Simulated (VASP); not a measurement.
# ScS (Fm-3m) in VASP: a series of runs, part 2 of 2

VASP 6.6.1. The steps go on from the part before.

### Step 3. Relaxation of cell and atoms, PBE

INCAR

```
SYSTEM = ScS
PREC = Accurate
ENCUT = 600
EDIFF = 1E-6
ISMEAR = 0
SIGMA = 0.1
LREAL = .FALSE.
LASPH = .TRUE.
NELM = 100
ALGO = Fast
ISIF = 3
LWAVE = .FALSE.
LCHARG = .FALSE.
GGA = PE
IBRION = 2
NSW = 100
EDIFFG = -0.01
```

KPOINTS

```
regular mesh
0
G
  18 18 18
  0 0 0
```

POSCAR

```
ScS
1.0
    0.0000000000      2.6087853900      2.6087853900
    2.6087853900      0.0000000000      2.6087853900
    2.6087853900      2.6087853900      0.0000000000
Sc S
1 1
Direct
    0.5000000000      0.5000000000      0.5000000000
    0.0000000000      0.0000000000      0.0000000000
```

Potentials or basis: VASP PAW PBE potentials, release 64 (Sc_sv, S).

Launch:

```console
$ cat potpaw_PBE.64/Sc_sv/POTCAR potpaw_PBE.64/S/POTCAR > POTCAR
$ mpirun -np 1 vasp_std > vasp.out
```

OUTCAR:

```text
SYSTEM = ScS
   PREC = Accurate
   ENCUT = 600
   EDIFF = 1E-6
   ISMEAR = 0
   LREAL = .FALSE.
   LASPH = .TRUE.
   NELM = 100
   ISIF = 3
   GGA = PE
   IBRION = 2
   NSW = 100
   EDIFFG = -0.01

 ion  position               nearest neighbor table
   1  0.500  0.500  0.500-   2 2.61   2 2.61   2 2.61   2 2.61   2 2.61   2 2.61
   2  0.000  0.000  0.000-   1 2.61   1 2.61   1 2.61   1 2.61   1 2.61   1 2.61

  LATTYP: Found a face centered cubic cell.
 ALAT       =     5.2175707800

  Lattice vectors:

 A1 = (   0.0000000000,   2.6087853900,   2.6087853900)
 A2 = (   2.6087853900,   0.0000000000,   2.6087853900)
 A3 = (   2.6087853900,   2.6087853900,   0.0000000000)

Analysis of symmetry for initial positions (statically):
=====================================================================
 Subroutine PRICEL returns:
 Original cell was already a primitive cell.

 Routine SETGRP: Setting up the symmetry group for a
 face centered cubic supercell.

 Subroutine GETGRP returns: Found 48 space group operations
 (whereof 48 operations were pure point group operations)
 out of a pool of 48 trial point group operations.

The static configuration has the point symmetry O_h .

Analysis of symmetry for dynamics (positions and initial velocities):
=====================================================================
 Subroutine PRICEL returns:
 Original cell was already a primitive cell.

 Routine SETGRP: Setting up the symmetry group for a
 face centered cubic supercell.

 Subroutine GETGRP returns: Found 48 space group operations
 (whereof 48 operations were pure point group operations)
 out of a pool of 48 trial point group operations.

The dynamic configuration has the point symmetry O_h .

 Subroutine INISYM returns: Found 48 space group operations
 (whereof 48 operations are pure point group operations),
 and found     1 'primitive' translations

----------------------------------------------------------------------------------------

                                     Primitive cell

  volume of cell :      35.5095

  direct lattice vectors                    reciprocal lattice vectors
     0.000000000  2.608785390  2.608785390    -0.191660074  0.191660074  0.191660074
     2.608785390  0.000000000  2.608785390     0.191660074 -0.191660074  0.191660074
     2.608785390  2.608785390  0.000000000     0.191660074  0.191660074 -0.191660074

  length of vectors
     3.689379680  3.689379680  3.689379680     0.331964985  0.331964985  0.331964985

  position of ions in fractional coordinates (direct lattice)
     0.500000000  0.500000000  0.500000000
     0.000000000  0.000000000  0.000000000

  ion indices of the primitive-cell ions
   primitive index   ion index
                 1           1
                 2           2

----------------------------------------------------------------------------------------

 KPOINTS: regular mesh

Automatic generation of k-mesh.
 Grid dimensions read from file:
 generate k-points for:   18   18   18

 Generating k-lattice:

  Cartesian coordinates                     Fractional coordinates (reciprocal lattice)
[... 48 lines left out ...]
   NGX,Y,Z   is equivalent  to a cutoff of  13.52, 13.52, 13.52 a.u.
   NGXF,Y,Z  is equivalent  to a cutoff of  27.04, 27.04, 27.04 a.u.
 SYSTEM =  ScS
   PREC   = accura    normal or accurate (medium, high low for compatibility)
   ISTART =      0    job   : 0-new  1-cont  2-samecut
   ICHARG =      2    charge: 1-file 2-atom 10-const
   ISPIN  =      1    spin polarized calculation?
   LNONCOLLINEAR =      F non collinear calculations
   LSORBIT =      F    spin-orbit coupling
   LASPH  =      T    aspherical Exc in radial PAW
   ENCUT  =  600.0 eV  44.10 Ry    6.64 a.u.   7.37  7.37  7.37*2*pi/ulx,y,z
   NELM   =    100;   NELMIN=  2; NELMDL= -5     # of ELM steps
   EDIFF  = 0.1E-05   stopping-criterion for ELM
   LREAL  =      F    real-space projection
   EDIFFG = -.1E-01   stopping-criterion for IOM
   NSW    =    100    number of steps for IOM
   IBRION =      2    ionic relax: 0-MD 1-quasi-New 2-CG
   NFREE  =      1    steps in history (QN), initial steepest desc. (CG)
   ISIF   =      3    stress and relaxation
   ISYM   =      2    0-nonsym 1-usesym 2-fastsym
   POTIM  = 0.5000    time-step for ionic-motion
   TEBEG  =    0.0;   TEEND  =   0.0 temperature during run
   PSTRESS=    0.0 pullay stress
   NELECT =      17.0000    total number of electrons
   NUPDOWN=      -1.0000    fix difference up-down
   EMIN   =  10.00;   EMAX   =-10.00  energy-range for DOS
   EFERMI =   0.00;   METHOD = LEGACY
   ISMEAR =     0;   SIGMA  =   0.10  broadening in eV -4-tet -1-fermi 0-gaus
   EFERMI_NEDOS =   21; number of points for ismear=-14 and -15
   IALGO  =     68    algorithm
   IMIX   =      4    mixing-type and parameters
     AMIX     =   0.40;   BMIX     =  1.00
     AMIX_MAG =   1.60;   BMIX_MAG =  1.00
  volume/ion in A,a.u.               =      17.75       119.82
  Fermi-wavevector in a.u.,A,eV,Ry     =   1.280686  2.420146 22.315698  1.640158
  Thomas-Fermi vector in A             =   2.413100
   LORBIT       =      0    0 simple, 1 ext, 2 COOP (PROOUT), +10 PAW based schemes
   GGA     = PE    functional components
   LHFCALC =     F    Hartree Fock is set to
   AEXX    =    0.0000 exact exchange contribution
   IVDW    =     0    specifies the selected vdW correction
   LEPSILON=     F    determine dielectric tensor
   LRPA    =     F    only Hartree local field effects (RPA)
 conjugate gradient relaxation of ions
 non-spin polarized calculation
 RMM-DIIS sequential band-by-band and
 Gauss-broadening in eV      SIGMA  =   0.10
  energy-cutoff  :      600.00
  volume of cell :       35.51
 maximum number of plane-waves:      1243
 NGX is ok and might be reduce to    30
   NGX = 15   NGY = 15   NGZ = 15

--------------------------------------- Ionic step        1  -------------------------------------------

 number of electron      16.9999998 magnetization

 Free energy of the ion-electron system (eV)
  ---------------------------------------------------
  ext. energy  EPLUGINS =         0.00000000
  ---------------------------------------------------
  free energy    TOTEN  =       -14.11679207 eV

  energy without entropy =      -14.11114560  energy(sigma->0) =      -14.11396883

------------------------ aborting loop because EDIFF is reached ----------------------------------------

  FORCE on cell =-STRESS in cart. coord.  units (eV):
  Direction    XX          YY          ZZ          XY          YZ          ZX
  --------------------------------------------------------------------------------------
  -------------------------------------------------------------------------------------
  Total        0.0643241      0.0643241      0.0643241     -0.0000000     -0.0000000      0.0000000
  in kB        2.9022811      2.9022811      2.9022811     -0.0000000     -0.0000000      0.0000000
  external PRESSURE =       2.9022811 kB  Pullay stress =       0.0000000 kB
[... 59 lines left out ...]
--------------------------------------- Ionic step        3  -------------------------------------------

 number of electron      16.9999998 magnetization

 Free energy of the ion-electron system (eV)
  ---------------------------------------------------
  ext. energy  EPLUGINS =         0.00000000
  ---------------------------------------------------
  free energy    TOTEN  =       -14.11688925 eV

  energy without entropy =      -14.11121500  energy(sigma->0) =      -14.11405212

 E-fermi :   7.5163     XC(G=0): -10.7425

 val. band max:        7.5030557412   @ k =  -0.1667   0.1667   0.0556
 cond. band min:       7.5281885060   @ k =   0.1111   0.0556   0.0000
 fundamental gap:      0.0251327648
 Fermi energy:         7.5162633884

 k-point     1 :       0.0000    0.0000    0.0000
  band No.  band energies     occupation
      1     -42.8987      2.00000
      2     -21.5072      2.00000
      3     -21.5072      2.00000
      4     -21.5072      2.00000
      5      -7.9889      2.00000
      6       4.4769      2.00000
      7       4.4769      2.00000
      8       4.4769      2.00000
      9       7.1988      1.99999
     10       7.1988      1.99999
     11       7.1988      1.99999
     12       7.6810      0.01979
[... 331 lines left out ...]
 k-point    24 :      -0.2222    0.0556    0.0000
  band No.  band energies     occupation
      1     -42.8915      2.00000
      2     -21.5896      2.00000
      3     -21.5202      2.00000
      4     -21.5127      2.00000
      5      -7.4099      2.00000
      6       1.9772      2.00000
      7       3.2324      2.00000
      8       3.3490      2.00000
      9       7.7485      0.00102
     10       7.8734      0.00000
     11       8.2523      0.00000
     12       9.2347      0.00000

 [... further k-points ...]
[... 5 lines left out ...]
  --------------------------------------------------------------------------------------
  -------------------------------------------------------------------------------------
  Total       -0.0039562     -0.0039562     -0.0039562      0.0000000      0.0000000     -0.0000000
  in kB       -0.1779818     -0.1779818     -0.1779818      0.0000000      0.0000000     -0.0000000
  external PRESSURE =      -0.1779818 kB  Pullay stress =       0.0000000 kB
[... 17 lines left out ...]
  FREE ENERGIE OF THE ION-ELECTRON SYSTEM (eV)
  ---------------------------------------------------
  free  energy   TOTEN  =       -14.1168892535 eV

  energy  without entropy=      -14.1112149962  energy(sigma->0) =      -14.11405212

 reached required accuracy - stopping structural energy minimisation
```

OSZICAR:

```text
N       E                     dE             d eps       ncg     rms          rms(c)
DAV:   1     0.193090788676E+03    0.19309E+03   -0.89756E+03  4696   0.155E+03
DAV:   2    -0.206785235414E+01   -0.19516E+03   -0.19004E+03  4992   0.471E+02
[... 43 lines left out ...]
DAV:   1    -0.141172553687E+02   -0.40174E-03   -0.11053E-02  6124   0.165E+00    0.151E-01
RMM:   2    -0.141169113026E+02    0.34407E-03   -0.60073E-04  4998   0.410E-01    0.588E-02
RMM:   3    -0.141168870629E+02    0.24240E-04   -0.75755E-04  5662   0.269E-01    0.213E-02
RMM:   4    -0.141168857082E+02    0.13547E-05   -0.41171E-05  5353   0.104E-01    0.103E-02
RMM:   5    -0.141168878065E+02   -0.20982E-05   -0.14398E-05  4682   0.387E-02    0.903E-03
RMM:   6    -0.141168891466E+02   -0.13401E-05   -0.38835E-06  3587   0.406E-02    0.536E-03
RMM:   7    -0.141168892535E+02   -0.10689E-06   -0.24221E-06  3198   0.291E-02
   3 F= -.14116889E+02 E0= -.14114052E+02  d E =-.971877E-04
```

Run time: 5.8 min. Hardware: 1 thread of Intel Xeon Platinum 8259CL at 2.50GHz (Skylake/Cascade Lake), shared host; peak memory 0.27 GiB.

What came out:

```yaml
Free_energy: -14.1169 eV
Relaxed_volume: 17.81 Å³/atom
Relaxed_cell: a = 3.693 Å, b = 3.693 Å, c = 3.693 Å, α = 60.00°, β = 60.00°, γ = 60.00°
Space_group_after_relaxing_to_0.05_Å: Fm-3m (No. 225)
Energy_gained_by_relaxing: 0.0 meV/atom
Ionic_steps: 3
Pressure_after_relaxing: 0.0 GPa
Band_gap_on_the_k_mesh: none (metal or under the smearing width)
```

Final structure:
```
CELL_PARAMETERS angstrom
0.00000 2.61132 2.61132
2.61132 0.00000 2.61132
2.61132 2.61132 0.00000
ATOMIC_POSITIONS crystal
Sc 0.50000 0.50000 0.50000
S 0.00000 0.00000 0.00000
```

### Step 4. Single point, PBE

INCAR

```
PREC = Accurate
ENCUT = 520
EDIFF = 1E-6
ISMEAR = 0
SIGMA = 0.1
LREAL = F
LASPH = T
NELM = 100
ALGO = Normal
ISIF = 2
LWAVE = F
LCHARG = F
GGA = PE
NBANDS = 16
```

KPOINTS

```
Automatic mesh
0
Gamma
  6 6 6
```

POSCAR is that of step 3.

Launch:

```console
$ cat potpaw_PBE.64/Sc_sv/POTCAR potpaw_PBE.64/S/POTCAR > POTCAR
$ mpirun -np 1 vasp_std > vasp.out
```

Wall time 12 s (1 thread of Intel Xeon Platinum 8259CL at 2.50GHz (Skylake/Cascade Lake), shared host); peak memory 0.15 GiB.

It converged, with:

```
Free energy            : -14.1312 eV
Pressure               : 0.2 GPa
Band gap on the k mesh : none (metal or under the smearing width)
```

Levels at points of the mesh, in eV from the Fermi level:
```
           k point  band 4  band 5  band 6  band 7  band 8  band 9  band 10  band 11  band 12  band 13
(0.00, 0.00, 0.00)  -29.05  -15.53   -3.05   -3.05   -3.05   -0.35    -0.35    -0.35     0.13     0.13
(0.50, 0.00, 0.00)  -29.07  -14.18   -7.47   -5.00   -5.00    1.64     1.64     1.88     2.27     4.36
(0.50, 0.50, 0.00)  -29.11  -14.43   -6.39   -4.27   -4.27   -2.18     0.97     2.15     2.15     2.56
```

### Step 5. Summary

```csv
task,cell,k mesh,cutoff (eV),gap on the mesh (eV),pressure (GPa)
single point,as given,18 × 18 × 18,520,none,0.2
relaxation of cell and atoms,relaxed,18 × 18 × 18,600,none,0.0
single point,as given,6 × 6 × 6,520,none,0.2
```

Alike in all rows: level PBE; potentials or basis VASP PAW PBE potentials, release 64 (Sc_sv, S); no spin polarisation; smearing gaussian 0.1 eV.

Absolute energies hang on the potentials; compare differences alone.
